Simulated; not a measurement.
Input, command and steps of a relaxation.

```yaml
crystal:
  lattice:
    - [3.8351588804, -3.8351588804, 0.0]
    - [0.0, 3.8351588804, -4.4131556827]
    - [3.8351588804, 3.8351588804, 4.4131556827]
  atoms:
    - { symbol: Ca, position: [0.9458742395, 0.891748479, 0.5541257605] }
    - { symbol: Ba, position: [0.6125409062, 0.2250818123, 0.8874590938] }
    - { symbol: Ca, position: [0.2792075728, 0.5584151457, 0.2207924272] }
    - { symbol: Ti, position: [0.9605777169, 0.9211554338, 0.0394222831] }
    - { symbol: Ti, position: [0.6272443836, 0.2544887671, 0.3727556164] }
    - { symbol: Ti, position: [0.2939110502, 0.5878221004, 0.7060889498] }
    - { symbol: O, position: [0.4906267474, 0.4812534948, 0.5093732526] }
    - { symbol: O, position: [0.157293414, 0.8145868281, 0.842706586] }
    - { symbol: O, position: [0.8239600807, 0.1479201614, 0.1760399193] }
    - { symbol: O, position: [0.3239600807, 0.1479201614, 0.1760399193] }
    - { symbol: O, position: [0.9906267474, 0.4812534948, 0.5093732526] }
    - { symbol: O, position: [0.657293414, 0.8145868281, 0.842706586] }
    - { symbol: O, position: [0.8256288855, 0.651257771, 0.1743711145] }
    - { symbol: O, position: [0.4922955522, 0.9845911044, 0.5077044478] }
    - { symbol: O, position: [0.1589622189, 0.3179244377, 0.8410377811] }
basis:
  ecutwfc: 420
kpoints:
  mp_grid: { grid: [6, 6, 4] }
hamiltonian:
  xc: pbe
scf:
  occupations: { method: gaussian, width: 0.02 }
output:
  forces: true
  stress: true
  eigenvalues: true
relax:
  adjacent_minimum: "off"
  f_tol: 0.015
  max_steps: 60
  cell: { stress_tol: 0.15 }
```

```bash
dft run input.yaml --threads 2 --pin off --max-ram 5120MiB --backend cpu --events-out ev --progress --plain --runs-dir out
```

Theory: DFT PBE, scalar-relativistic, plane waves, PAW.

Of 17 frames 10 are shown, positions in Å and forces in eV/Å; the SCF threshold varies from step to step. Steps run on the plane waves of an earlier cell, with a Pulay correction in the pressure. The basis is chosen afresh for the last frame, the zero of the energies, and at times for earlier ones too; energy and pressure step there, also at an unchanged geometry.

```xyz
15
Lattice="3.8352 -3.8352 0.0000 0.0000 3.8352 -4.4132 3.8352 3.8352 4.4132" Properties=species:S:1:pos:R:3:forces:R:3 pbc="T T T" step=1 free_energy_over_end_meV_per_atom=42.47 pressure_GPa=0.48
Ca    5.7527    1.9176   -1.4900   -0.0859   -0.0859    0.6931
Ba    5.7527    1.9176    2.9232   -0.0031   -0.0031   -2.3035
Ca    1.9176    1.9176   -1.4900    0.0887    0.0887    0.7570
Ti    3.8352    0.0000   -3.8912    0.0564    0.0564    0.3061
Ti    3.8352    0.0000    0.5219    0.1145    0.1145    0.1317
Ti    3.8352    3.8352    0.5219   -0.1705   -0.1705    0.1489
O     3.8352    1.9176    0.1241   -0.0293   -0.0177   -0.3980
O     3.8352    5.7527    0.1241   -0.7007    0.0301    0.3412
O     3.8352   -1.9176    0.1241    0.7292   -0.0094    0.3453
O     1.9176    0.0000    0.1241   -0.0094    0.7292    0.3453
O     5.7527    0.0000    0.1241   -0.0177   -0.0293   -0.3980
O     5.7527    3.8352    0.1241    0.0301   -0.7007    0.3412
O     3.8352    0.0000   -2.1046    0.3926    0.3926   -0.0653
O     3.8352    3.8352   -2.1046   -0.4074   -0.4074   -0.0593
O     3.8352    3.8352    2.3086    0.0125    0.0125   -0.1859
15
Lattice="3.8439 -3.8439 0.0000 -0.0122 3.8317 -4.3812 3.8406 3.8406 4.3996" Properties=species:S:1:pos:R:3:forces:R:3 pbc="T T T" step=3 free_energy_over_end_meV_per_atom=6.69 pressure_GPa=-0.05
Ca    5.7107    1.8669   -1.3725    0.0437    0.0437    0.3012
Ba    5.7564    1.9125    2.6781    0.0542    0.0542   -0.1552
Ca    1.9743    1.9743   -1.3727   -0.0771   -0.0771    0.3393
Ti    3.8503    0.0064   -3.8602    0.1968    0.1968   -0.1598
Ti    3.8228   -0.0211    0.5295   -0.4623   -0.4623   -0.1863
Ti    3.8323    3.8323    0.5219    0.2660    0.2660    0.1773
O     3.8462    1.9075    0.1473    0.0192   -0.0386   -0.1171
O     3.7882    5.7591    0.1656   -0.0273   -0.1340    0.0375
O     3.8900   -1.9204    0.1004   -0.0418    0.1790   -0.0679
O     1.9235    0.0461    0.1004    0.1790   -0.0418   -0.0679
O     5.7514    0.0023    0.1473   -0.0386    0.0192   -0.1171
O     5.7591    3.7882    0.1656   -0.1340   -0.0273    0.0375
O     3.9110    0.0671   -2.0784    0.1050    0.1050    0.0157
O     3.7430    3.7430   -2.0673   -0.0464   -0.0464    0.0978
O     3.8176    3.8176    2.2999   -0.0364   -0.0364   -0.1349
15
Lattice="3.8605 -3.8605 0.0000 -0.0180 3.8425 -4.3875 3.8397 3.8397 4.4007" Properties=species:S:1:pos:R:3:forces:R:3 pbc="T T T" step=5 free_energy_over_end_meV_per_atom=1.79 pressure_GPa=-0.17
Ca    5.7156    1.8551   -1.2856    0.0172    0.0172    0.0214
Ba    5.7547    1.8942    2.6116   -0.0051   -0.0051   -0.0044
Ca    1.9972    1.9972   -1.3047    0.0017    0.0017    0.0106
Ti    3.8862    0.0257   -3.9035   -0.0216   -0.0216    0.1694
Ti    3.7933   -0.0672    0.5164    0.0031    0.0031    0.1772
Ti    3.8454    3.8454    0.5432    0.0469    0.0469    0.0363
O     3.8557    1.8946    0.1810   -0.0324    0.0139   -0.0505
O     3.7857    5.7643    0.1833    0.0292   -0.0570   -0.0029
O     3.8960   -1.9236    0.0249   -0.0321    0.0198   -0.0604
O     1.9369    0.0355    0.0249    0.0198   -0.0321   -0.0604
O     5.7551   -0.0049    0.1810    0.0139   -0.0324   -0.0505
O     5.7643    3.7857    0.1833   -0.0570    0.0292   -0.0029
O     3.9862    0.1257   -2.1260    0.0046    0.0046   -0.1264
O     3.6922    3.6922   -2.0809    0.0128    0.0128   -0.0739
O     3.8019    3.8019    2.3113   -0.0011   -0.0011    0.0171
15
Lattice="3.8573 -3.8573 0.0000 -0.0321 3.8252 -4.4287 3.8307 3.8307 4.4613" Properties=species:S:1:pos:R:3:forces:R:3 pbc="T T T" step=6 free_energy_over_end_meV_per_atom=1.54 pressure_GPa=0.19
Ca    5.7152    1.8579   -1.2620   -0.0143   -0.0143    0.0502
Ba    5.7389    1.8816    2.6669   -0.0266   -0.0266   -0.0083
Ca    1.9991    1.9991   -1.3116    0.0242    0.0242    0.0504
Ti    3.8761    0.0188   -3.9291    0.0131    0.0131   -0.1698
Ti    3.7806   -0.0767    0.5217    0.0916    0.0916   -0.0544
Ti    3.8271    3.8271    0.5992   -0.0748   -0.0748   -0.0681
O     3.8388    1.8868    0.1771    0.0159    0.0090   -0.0465
O     3.7673    5.7380    0.2418    0.0379   -0.0582   -0.0294
O     3.8849   -1.9238   -0.0050   -0.0183    0.0026   -0.0753
O     1.9335    0.0276   -0.0050    0.0026   -0.0183   -0.0753
O     5.7441   -0.0185    0.1771    0.0090    0.0159   -0.0465
O     5.7380    3.7673    0.2418   -0.0582    0.0379   -0.0294
O     4.0016    0.1443   -2.1782    0.0078    0.0078    0.2899
O     3.6657    3.6657   -2.1328    0.0267    0.0267    0.1814
O     3.7441    3.7441    2.3635   -0.0364   -0.0364    0.0311
15
Lattice="3.8409 -3.8409 0.0000 -0.0415 3.7995 -4.4763 3.8362 3.8362 4.5443" Properties=species:S:1:pos:R:3:forces:R:3 pbc="T T T" step=8 free_energy_over_end_meV_per_atom=1.07 pressure_GPa=-0.01
Ca    5.7223    1.8814   -1.2179   -0.0083   -0.0083   -0.0569
Ba    5.7256    1.8846    2.7552   -0.0091   -0.0091   -0.0552
Ca    2.0123    2.0123   -1.3100    0.0188    0.0188   -0.0471
Ti    3.8607    0.0198   -3.9497    0.0239    0.0239    0.0061
Ti    3.7764   -0.0646    0.5290    0.0664    0.0664   -0.0753
Ti    3.8042    3.8042    0.6535   -0.0659   -0.0659    0.0377
O     3.8311    1.8875    0.1555   -0.0019    0.0098    0.0456
O     3.7708    5.7152    0.3212   -0.0245    0.0746    0.0315
O     3.8674   -1.9096   -0.0381    0.0266   -0.0847    0.0366
O     1.9313    0.0264   -0.0381   -0.0847    0.0266    0.0366
O     5.7285   -0.0099    0.1555    0.0098   -0.0019    0.0456
O     5.7152    3.7708    0.3212    0.0746   -0.0245    0.0315
O     4.0119    0.1710   -2.2005   -0.0240   -0.0240   -0.0109
O     3.6689    3.6689   -2.1690   -0.0016   -0.0016    0.0158
O     3.6502    3.6502    2.4141    0.0001    0.0001   -0.0410
15
Lattice="3.8450 -3.8450 0.0000 -0.0447 3.8002 -4.4577 3.8387 3.8387 4.5300" Properties=species:S:1:pos:R:3:forces:R:3 pbc="T T T" step=10 free_energy_over_end_meV_per_atom=0.72 pressure_GPa=-0.06
Ca    5.7270    1.8821   -1.2278    0.0017    0.0017   -0.0050
Ba    5.7263    1.8813    2.7389    0.0129    0.0129    0.0143
Ca    2.0171    2.0171   -1.3236   -0.0092   -0.0092   -0.0017
Ti    3.8608    0.0158   -3.9266    0.0420    0.0420    0.0027
Ti    3.7845   -0.0604    0.5092   -0.0305   -0.0305   -0.0015
Ti    3.8014    3.8014    0.6576   -0.0037   -0.0037   -0.0046
O     3.8348    1.8915    0.1531    0.0030    0.0099    0.0018
O     3.7701    5.7202    0.3464   -0.0069   -0.0082   -0.0031
O     3.8747   -1.9166   -0.0347   -0.0009   -0.0077   -0.0015
O     1.9283    0.0297   -0.0347   -0.0077   -0.0009   -0.0015
O     5.7364   -0.0101    0.1531    0.0099    0.0030    0.0018
O     5.7202    3.7701    0.3464   -0.0082   -0.0069   -0.0031
O     4.0116    0.1666   -2.1739   -0.0011   -0.0011   -0.0042
O     3.6750    3.6750   -2.1670    0.0027    0.0027    0.0107
O     3.6343    3.6343    2.4148   -0.0041   -0.0041   -0.0052
15
Lattice="3.8445 -3.8445 0.0000 -0.0441 3.8004 -4.4545 3.8385 3.8385 4.5260" Properties=species:S:1:pos:R:3:forces:R:3 pbc="T T T" step=12 free_energy_over_end_meV_per_atom=0.67 pressure_GPa=0.00
Ca    5.7278    1.8833   -1.2278   -0.0004   -0.0004   -0.0011
Ba    5.7275    1.8830    2.7361    0.0002    0.0002   -0.0020
Ca    2.0161    2.0161   -1.3243   -0.0019   -0.0019    0.0001
Ti    3.8626    0.0181   -3.9247    0.0020    0.0020    0.0006
Ti    3.7837   -0.0608    0.5100    0.0008    0.0008   -0.0001
Ti    3.8013    3.8013    0.6548    0.0032    0.0032    0.0015
O     3.8340    1.8910    0.1536    0.0019   -0.0035   -0.0004
O     3.7697    5.7203    0.3440    0.0009   -0.0024    0.0014
O     3.8741   -1.9164   -0.0346    0.0010   -0.0013    0.0007
O     1.9281    0.0296   -0.0346   -0.0013    0.0010    0.0007
O     5.7356   -0.0105    0.1536   -0.0035    0.0019   -0.0004
O     5.7203    3.7697    0.3440   -0.0024    0.0009    0.0014
O     4.0117    0.1672   -2.1718   -0.0001   -0.0001   -0.0005
O     3.6753    3.6753   -2.1628   -0.0009   -0.0009   -0.0013
O     3.6351    3.6351    2.4122    0.0003    0.0003   -0.0006
15
Lattice="3.8445 -3.8445 0.0000 -0.0441 3.8004 -4.4545 3.8385 3.8385 4.5260" Properties=species:S:1:pos:R:3:forces:R:3 pbc="T T T" step=13 free_energy_over_end_meV_per_atom=0.05 pressure_GPa=0.09
Ca    5.7278    1.8833   -1.2278   -0.0004   -0.0004   -0.0010
Ba    5.7275    1.8830    2.7361    0.0002    0.0002   -0.0021
Ca    2.0161    2.0161   -1.3243   -0.0019   -0.0019    0.0003
Ti    3.8626    0.0181   -3.9247    0.0020    0.0020    0.0000
Ti    3.7837   -0.0608    0.5100    0.0009    0.0009   -0.0005
Ti    3.8013    3.8013    0.6548    0.0034    0.0034    0.0012
O     3.8340    1.8910    0.1536    0.0020   -0.0036   -0.0004
O     3.7697    5.7203    0.3440    0.0009   -0.0025    0.0011
O     3.8741   -1.9164   -0.0346    0.0009   -0.0013    0.0006
O     1.9281    0.0296   -0.0346   -0.0013    0.0009    0.0006
O     5.7356   -0.0105    0.1536   -0.0036    0.0020   -0.0004
O     5.7203    3.7697    0.3440   -0.0025    0.0009    0.0011
O     4.0117    0.1672   -2.1718    0.0000    0.0000    0.0002
O     3.6753    3.6753   -2.1628   -0.0008   -0.0008   -0.0005
O     3.6351    3.6351    2.4122    0.0002    0.0002   -0.0003
15
Lattice="3.8409 -3.8409 0.0000 -0.0478 3.7932 -4.4789 3.8379 3.8379 4.5592" Properties=species:S:1:pos:R:3:forces:R:3 pbc="T T T" step=15 free_energy_over_end_meV_per_atom=0.19 pressure_GPa=-0.04
Ca    5.7229    1.8820   -1.2215    0.0023    0.0023    0.0007
Ba    5.7264    1.8855    2.7644   -0.0017   -0.0017    0.0082
Ca    2.0147    2.0147   -1.3218   -0.0004   -0.0004    0.0043
Ti    3.8562    0.0152   -3.9397    0.0102    0.0102   -0.0188
Ti    3.7803   -0.0606    0.5198   -0.0087   -0.0087    0.0047
Ti    3.7972    3.7972    0.6671    0.0075    0.0075    0.0028
O     3.8294    1.8888    0.1549    0.0053    0.0045   -0.0019
O     3.7658    5.7148    0.3508   -0.0074   -0.0112    0.0030
O     3.8693   -1.9150   -0.0334    0.0032   -0.0013   -0.0025
O     1.9259    0.0283   -0.0334   -0.0013    0.0032   -0.0025
O     5.7297   -0.0115    0.1549    0.0045    0.0053   -0.0019
O     5.7148    3.7658    0.3508   -0.0112   -0.0074    0.0030
O     4.0047    0.1637   -2.1879    0.0015    0.0015    0.0142
O     3.6694    3.6694   -2.1781   -0.0028   -0.0028    0.0000
O     3.6300    3.6300    2.4240   -0.0010   -0.0010   -0.0129
15
Lattice="3.8417 -3.8417 0.0000 -0.0488 3.7929 -4.4780 3.8368 3.8368 4.5586" Properties=species:S:1:pos:R:3:forces:R:3 pbc="T T T" step=17 free_energy_over_end_meV_per_atom=0.00 pressure_GPa=0.01
Ca    5.7225    1.8808   -1.2208   -0.0026   -0.0026    0.0002
Ba    5.7249    1.8831    2.7640    0.0002    0.0002    0.0016
Ca    2.0147    2.0147   -1.3218    0.0007    0.0007    0.0020
Ti    3.8566    0.0149   -3.9397    0.0056    0.0056    0.0050
Ti    3.7798   -0.0620    0.5192    0.0031    0.0031   -0.0020
Ti    3.7963    3.7963    0.6679   -0.0015   -0.0015   -0.0073
O     3.8292    1.8879    0.1551   -0.0003   -0.0016    0.0019
O     3.7636    5.7133    0.3528    0.0018    0.0009   -0.0001
O     3.8699   -1.9158   -0.0352   -0.0020   -0.0049   -0.0016
O     1.9260    0.0282   -0.0352   -0.0049   -0.0020   -0.0016
O     5.7296   -0.0125    0.1551   -0.0016   -0.0003    0.0019
O     5.7133    3.7636    0.3528    0.0009    0.0018   -0.0001
O     4.0066    0.1649   -2.1876   -0.0022   -0.0022   -0.0046
O     3.6666    3.6666   -2.1780    0.0030    0.0030   -0.0015
O     3.6275    3.6275    2.4241   -0.0002   -0.0002    0.0063
```

Time: 5.8 min on 2 threads of Intel(R) Xeon(R) 6975P-C (Granite Rapids), with other jobs on the host, peak memory 0.99 GiB.